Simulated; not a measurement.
# RbTh3F13: a single-point run

The task is a single point on RbTh3F13 that gives the gradients at the nuclei.

Method: DFT, PBE, plane-wave PAW, default files, scalar-relativistic.

## 1. The starting structure

Symmetry: Pmc2_1, No. 26, orthorhombic system. Conventional cell: a = 8.181 Å, b = 7.438 Å, c = 8.659 Å, α = 90.00°, β = 90.00°, γ = 90.00°. Around Rb (site symmetry m) lie 9 F at 2.83 to 3.22 Å. Around Th (site symmetry m) lie 9 F at 2.32 to 2.47 Å. Th (site symmetry 1) is surrounded by 9 F at 2.32 to 2.49 Å. Around F (site symmetry m) lie 2 Th at 2.37 Å and 1 Rb at 2.83 Å. F (site symmetry m) has 3 Th at 2.45 to 2.49 Å and 1 F at 2.47 Å as nearest neighbours. Around F (site symmetry 1) lie 2 Th at 2.35 to 2.47 Å and 1 Rb at 2.92 Å. F (site symmetry 1) is surrounded by 2 Th at 2.35 to 2.37 Å and 1 Rb at 3.16 Å. F (site symmetry m) is surrounded by 2 Th at 2.35 Å. Only part of the 12 independent sites is listed.

Structure file:

```cif
data_structure
_symmetry_space_group_name_H-M 'P 1'
_symmetry_Int_Tables_number 1
_cell_length_a 8.1805
_cell_length_b 7.4378
_cell_length_c 8.6594
_cell_angle_alpha 90.000
_cell_angle_beta 90.000
_cell_angle_gamma 90.000
_cell_volume 526.88
loop_
_atom_site_label
_atom_site_type_symbol
_atom_site_fract_x
_atom_site_fract_y
_atom_site_fract_z
_atom_site_occupancy
Rb1 Rb 0.00000 0.39500 0.22050 1
Rb2 Rb 0.00000 0.60500 0.72050 1
Th1 Th 0.50000 0.60789 0.41293 1
Th2 Th 0.50000 0.39211 0.91293 1
Th3 Th 0.75307 0.89648 0.07900 1
Th4 Th 0.24693 0.10352 0.57900 1
Th5 Th 0.24693 0.89648 0.07900 1
Th6 Th 0.75307 0.10352 0.57900 1
F1 F 0.00000 0.06130 0.06460 1
F2 F 0.00000 0.93870 0.56460 1
F3 F 0.50000 0.86350 0.23530 1
F4 F 0.50000 0.13650 0.73530 1
F5 F 0.75440 0.67390 0.27110 1
F6 F 0.24560 0.32610 0.77110 1
F7 F 0.24560 0.67390 0.27110 1
F8 F 0.75440 0.32610 0.77110 1
F9 F 0.80090 0.95230 0.81550 1
F10 F 0.19910 0.04770 0.31550 1
F11 F 0.19910 0.95230 0.81550 1
F12 F 0.80090 0.04770 0.31550 1
F13 F 0.50000 0.89500 0.95150 1
F14 F 0.50000 0.10500 0.45150 1
F15 F 0.00000 0.72920 0.05040 1
F16 F 0.00000 0.27080 0.55040 1
F17 F 0.67060 0.19260 0.04770 1
F18 F 0.32940 0.80740 0.54770 1
F19 F 0.32940 0.19260 0.04770 1
F20 F 0.67060 0.80740 0.54770 1
F21 F 0.30450 0.38300 0.45600 1
F22 F 0.69550 0.61700 0.95600 1
F23 F 0.69550 0.38300 0.45600 1
F24 F 0.30450 0.61700 0.95600 1
F25 F 0.50000 0.53100 0.67200 1
F26 F 0.50000 0.46900 0.17200 1
```

## 2. Input and run

input.yaml reads:

```yaml
crystal:
  lattice:
    - [8.1805, 0.0, 0.0]
    - [0.0, 7.4378, 0.0]
    - [0.0, 0.0, 8.6594]
  atoms:
    - { symbol: Rb, position: [0.0, 0.395, 0.2205] }
    - { symbol: Rb, position: [0.0, 0.605, 0.7205] }
    - { symbol: Th, position: [0.5, 0.60789, 0.41293] }
    - { symbol: Th, position: [0.5, 0.39211, 0.91293] }
    - { symbol: Th, position: [0.75307, 0.89648, 0.079] }
    - { symbol: Th, position: [0.24693, 0.10352, 0.579] }
    - { symbol: Th, position: [0.24693, 0.89648, 0.079] }
    - { symbol: Th, position: [0.75307, 0.10352, 0.579] }
    - { symbol: F, position: [0.0, 0.0613, 0.0646] }
    - { symbol: F, position: [0.0, 0.9387, 0.5646] }
    - { symbol: F, position: [0.5, 0.8635, 0.2353] }
    - { symbol: F, position: [0.5, 0.1365, 0.7353] }
    - { symbol: F, position: [0.7544, 0.6739, 0.2711] }
    - { symbol: F, position: [0.2456, 0.3261, 0.7711] }
    - { symbol: F, position: [0.2456, 0.6739, 0.2711] }
    - { symbol: F, position: [0.7544, 0.3261, 0.7711] }
    - { symbol: F, position: [0.8009, 0.9523, 0.8155] }
    - { symbol: F, position: [0.1991, 0.0477, 0.3155] }
    - { symbol: F, position: [0.1991, 0.9523, 0.8155] }
    - { symbol: F, position: [0.8009, 0.0477, 0.3155] }
    - { symbol: F, position: [0.5, 0.895, 0.9515] }
    - { symbol: F, position: [0.5, 0.105, 0.4515] }
    - { symbol: F, position: [0.0, 0.7292, 0.0504] }
    - { symbol: F, position: [0.0, 0.2708, 0.5504] }
    - { symbol: F, position: [0.6706, 0.1926, 0.0477] }
    - { symbol: F, position: [0.3294, 0.8074, 0.5477] }
    - { symbol: F, position: [0.3294, 0.1926, 0.0477] }
    - { symbol: F, position: [0.6706, 0.8074, 0.5477] }
    - { symbol: F, position: [0.3045, 0.383, 0.456] }
    - { symbol: F, position: [0.6955, 0.617, 0.956] }
    - { symbol: F, position: [0.6955, 0.383, 0.456] }
    - { symbol: F, position: [0.3045, 0.617, 0.956] }
    - { symbol: F, position: [0.5, 0.531, 0.672] }
    - { symbol: F, position: [0.5, 0.469, 0.172] }
kpoints:
  mp_grid: { grid: [3, 2, 4] }
scf:
  occupations: { method: fermi_dirac, width: 0.02 }
  max_iter: 100
hamiltonian:
  xc: pbe
  pseudopotentials: { kind: paw }
output:
  forces: true
  stress: true
  populations: true
  efg: { quadrupole_moments_barn: { Rb: 0.1335 }, contact_densities: true }
```

On the command line:

```sh
dft run input.yaml --threads 1 --pin off --max-ram 3072MiB --backend cpu --events-out ev --progress --plain --runs-dir out
```

The program printed, shortened:

```text
Warning: RAYON_NUM_THREADS=1 ignored (pool sized by the plan → 1); use --threads N
Th: projections on atomic orbitals take those of the free atom [Xe 4f14 5d10] 5f0 6s2 6p6 6d2 7s2, of charge +0.00 (hamiltonian.pseudopotentials.projection_atoms); the dataset's partial waves leave at most 9.8e-5 of an orbital's norm unspanned inside its sphere
Rb, Th: output.efg is read without spin–orbit coupling, which moves field gradients at and beside such atoms by some per cent and up to a factor of two; PAW files take it under magnetization.noncollinear and magnetization.spin_orbit
[...]
Pseudopotentials: kind: paw
Pseudopotential: Rb, paw, valence charge 9, recommended cutoff 420 eV (normal), Rb.paw
Pseudopotential: Th, paw, valence charge 12, recommended cutoff 420 eV (normal), Th.paw
Pseudopotential: F, paw, valence charge 7, recommended cutoff 420 eV (normal), F.paw
Functional definition: PBE
[...]
Crystal: 34 atoms, lattice volume = 526.881 Å³
Basis set: ecut = 420 eV, 10311 PW (Γ), exchange–correlation on 120×100×120 points (8 copies of the dense FFT grid, shifted against one another)
Bands: 170, of which v1, the nominal top of the filled ones, is band 136 counted from 1 (135 counted from 0)
Symmetry: 4 space group operations
Space group: Pmc21 (ITA 26), of the structure as read, at distance tolerance 8.1e-5 Å
k-points: 12 of 24 (time reversal used)
[...]
            electrostatic potential = -740.115051 V   contact ρ = 3127.540378 e/Å³
[...]
            electrostatic potential = -740.115051 V   contact ρ = 3127.540378 e/Å³
[...]
            electrostatic potential = -740.174881 V   contact ρ = 3127.464151 e/Å³
[...]
            electrostatic potential = -740.174881 V   contact ρ = 3127.464151 e/Å³
[...]
            electrostatic potential = -740.174881 V   contact ρ = 3127.464151 e/Å³
[...]
            electrostatic potential = -740.174881 V   contact ρ = 3127.464151 e/Å³
[...]
            electrostatic potential = -740.195383 V   contact ρ = 3127.483282 e/Å³
[...]
            electrostatic potential = -740.195383 V   contact ρ = 3127.483282 e/Å³
--- Band table (eV; the first three rows and the last of 12) ---
[...]
--- Löwdin populations: 34 sites ---
  site symbol       q [e]
     0     Rb      8.1487
     1     Rb      8.1487
     2     Th     10.4830
     3     Th     10.4830
     4     Th     10.5073
     5     Th     10.5073
     6     Th     10.5073
     7     Th     10.5073
     8      F      7.3994
     9      F      7.3994
    10      F      7.3654
    11      F      7.3654
    12      F      7.4242
    13      F      7.4242
    14      F      7.4242
    15      F      7.4242
    16      F      7.3865
    17      F      7.3865
    18      F      7.3865
    19      F      7.3865
    20      F      7.3675
    21      F      7.3675
    22      F      7.4228
    23      F      7.4228
    24      F      7.3666
    25      F      7.3666
    26      F      7.3666
    27      F      7.3666
    28      F      7.3902
    29      F      7.3902
    30      F      7.3902
    31      F      7.3902
    32      F      7.3538
    33      F      7.3538
  spilling = 0.002278 (of n_electrons = 272.000000)
```

It took 3.6 min on 1 thread of Arm Neoverse V1, shared host; peak memory 1.3 GiB.

## 3. Checking the result

The run converged and reported no error, with warnings (gradients without spin orbit). Convergence says nothing about whether the input makes sense.

The suspect setting: kpoints.mp_grid.grid is [3, 2, 4]. What could go wrong: uneven k-mesh. The run converged, but that does not make its result sound.

Run again and compare: set kpoints.mp_grid.grid to [3, 3, 3].

## 4. A check with that setting changed

Other changes include scf.max_iter, output requests.

Changes to input.yaml since step 2:

```diff
@@ -41,6 +41,5 @@
 kpoints:
-  mp_grid: { grid: [3, 2, 4] }
+  mp_grid: { grid: [3, 3, 3] }
 scf:
   occupations: { method: fermi_dirac, width: 0.02 }
-  max_iter: 100
 hamiltonian:
@@ -53 +52,5 @@
   efg: { quadrupole_moments_barn: { Rb: 0.1335 }, contact_densities: true }
+  write_density: true
+  write_potential: true
+  elf: true
+  volumetric_format: npy
```

On the command line:

```sh
dft run input.yaml --threads 1 --pin off --max-ram 3072MiB --backend cpu --events-out ev --progress --plain --runs-dir out
```

The main lines of its log:

```text
[...]
Basis set: ecut = 420 eV, 10311 PW (Γ), exchange–correlation on 120×100×120 points (8 copies of the dense FFT grid, shifted against one another)
[...]
k-points: 8 of 27 (time reversal used)
[...]
SCF iter   1: F=—  HF=-107018.026336 eV  |F-HF|=—  |Δ(HF+E_count)|=         —  Δρ=2.90e-3  dr2=1.78e-2  ethr=1.77e-3  ⟨swp⟩=5.0  Hψ=5222  notcnv=0
preconditioner: auto → Resta (q_TF=auto, 2.444 Å⁻¹)  ε∞=4.4  [insulator: Δε(μ)=6.509 eV  Ē_g=14.173 eV  σ=0.020 eV  W_gap=1.00  n_scr=132 (ndim 8)  ℏωp=26.1 eV  f_vac=0.126  D(μ)=0.00/eV (n_scr^D=0)  ε∞_Penn≈4.4]
SCF iter   2: F=—  HF=-107018.045963 eV  |F-HF|=—  |Δ(HF+E_count)|=   1.96e-2  Δρ=1.57e-3  dr2=4.86e-3  ethr=6.54e-6  ⟨swp⟩=3.0  Hψ=2919  notcnv=0  defer=87
[...]
SCF iter   7: F=—  HF=-107018.052730 eV  |F-HF|=—  |Δ(HF+E_count)|=   1.75e-7  Δρ=9.63e-6  dr2=5.10e-7  ethr=1.69e-9  ⟨swp⟩=2.0  Hψ=2297  notcnv=0  defer=87
SCF iter   8: F=-107018.052730 eV  HF=-107018.052730 eV  |F-HF|=3.78e-10  |Δ(HF+E_count)|=   1.47e-7  Δρ=2.40e-6  dr2=3.45e-8  ethr=3.68e-11  ⟨swp⟩=14.1  Hψ=10146  notcnv=0
[...]
SCF converged after 8 iterations
Free energy (F): -107018.052730 eV
[...]
E sigma→0 (E₀):  -107018.052730 eV
Fermi energy:    7.391043 eV
[...]
  P = ⅓ Tr σ = 2.8920 GPa (28.920 kbar)
[...]
```

Run time: 3.2 min. Hardware: 1 thread of Arm Neoverse V1, shared host; peak memory 1.2 GiB.

Like atoms gathered into sites:

```tsv
site	atoms	first shell	V_zz (10²¹ V/m²)	η	C_Q (MHz)
Rb	1, 2	11 F at 2.83–3.43 Å; also 2 F at 3.77 Å	-3.88	0.59	-12.5 (⁸⁷Rb)
Th3	3, 4	9 F at 2.32–2.47 Å	-17.43	0.28	–
Th5	5, 6, 7, 8	9 F at 2.32–2.49 Å	13.13	0.72	–
F9	9, 10	2 Th at 2.37 Å, 1 Rb at 2.83 Å	3.81	0.80	–
F11	11, 12	3 Th at 2.45–2.49 Å, 1 F at 2.47 Å; also 3 F at 2.53–2.59 Å	-3.46	0.21	–
F13	13, 14, 15, 16	2 Th at 2.35–2.47 Å, angle 119°; also 1 Rb at 2.92 Å	4.13	0.83	–
F17	17, 18, 19, 20	2 Th at 2.35–2.37 Å, angle 154°; also 1 Rb at 3.16 Å	5.58	0.25	–
F21	21, 22	2 Th at 2.35 Å, angle 124°	5.08	0.36	–
F23	23, 24	2 Th at 2.39 Å, angle 116°; also 2 Rb at 2.89–3.00 Å	2.75	0.48	–
F25	25, 26, 27, 28	2 Th at 2.32–2.35 Å, angle 146°	5.07	0.44	–
F29	29, 30, 31, 32	2 Th at 2.34–2.38 Å, angle 146°; also 1 Rb at 3.22 Å	5.22	0.27	–
F33	33, 34	2 Th at 2.32–2.33 Å, angle 168°	6.04	0.17	–
```

Conventions: |V_zz| ≥ |V_yy| ≥ |V_xx|, η = (V_xx − V_yy)/V_zz, C_Q = eQV_zz/h. Quadrupole moments are those of Pyykkö's year-2017 table. A dash under C_Q marks elements without a common quadrupolar isotope.

| run | ending | energy change | pressure (GPa) | gap (eV) | force (eV/Å) | cycles | time |
| --- | --- | --- | --- | --- | --- | --- | --- |
| first try | converged | +0.1 meV/atom | 2.9 | 6.52 | 0.32 | 8 | 3.6 min |
| second try | converged | 0 | 2.9 | 6.52 | 0.32 | 8 | 3.2 min |

## 5. What came out

| quantity | value |
| --- | --- |
| first try | converged, 8 SCF cycles |
| setting under test | mp_grid.grid [3, 2, 4] |
| second try | converged, 8 SCF cycles |
| energy (zero set by the potentials) | -107018.0527 eV |
| pressure | 2.89 GPa |
| gap on the mesh | 6.52 eV |
| largest force | 0.321 eV/Å |
| largest V_zz in size | 17.43 × 10²¹ V/m² at Th3 |

In words: Both runs end at the same energy: the doubtful setting did not spoil the result here. The largest force in the second run is 0.321 eV/Å, so the atoms are not at their relaxed places.

The gaps are Kohn-Sham values of a semilocal functional, not quasiparticle or optical gaps. Such gaps usually fall short of the measured ones.
